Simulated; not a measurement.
Space group Pm-3m (No. 221). a = 4.565 Å, b = 4.565 Å, c = 4.565 Å, α = 90.00°, β = 90.00°, γ = 90.00°
```json
{"atom": "Y", "site": "1a", "symmetry": "m-3m", "x": "0.0000", "y": "0.0000", "z": "0.0000"}
{"atom": "In", "site": "3c", "symmetry": "4/mm.m", "x": "0.0000", "y": "0.5000", "z": "0.5000"}
```

Equation of state of this YIn3 structure (not necessarily the ground state), with shape and atoms relaxed at each volume where symmetry leaves them free. It has no gap at any of these volumes. These are results of DFT PBEsol, scalar-relativistic, plane waves, PAW, not measurements.

Settings: cutoff 420 eV, Γ-centred mesh 10×10×10 on the computed 4-atom cell, Gaussian smearing of 0.10 eV; no spin polarisation.

```
V (Å³/atom) E − E(largest V) (meV/atom) P (GPa)
     20.927                        45.14    10.86
     21.640                         4.79     7.37
     22.354                       -21.24     4.46
     23.067                       -35.41     2.02
     23.781                       -39.65    -0.03
     24.494                       -35.48    -1.77
     25.207                       -24.19    -3.23
     26.159                         0.00    -4.84
```

Q: Fit a third-order Birch–Murnaghan equation to E(V).

A: V0 = 23.76 Å³/atom, B0 = 63 GPa, B0' = 4.7.

Wall-clock times with 4 atoms in the input, where recorded: PBEsol single point (7 runs), 8.6 to 14 s each on one thread of Intel Xeon Platinum 8259CL (Skylake/Cascade Lake); PBEsol cell relaxation, 38 s on one thread of Arm Neoverse V1. This isn't a like-for-like benchmark. The hosts were shared, and the program was a development build.
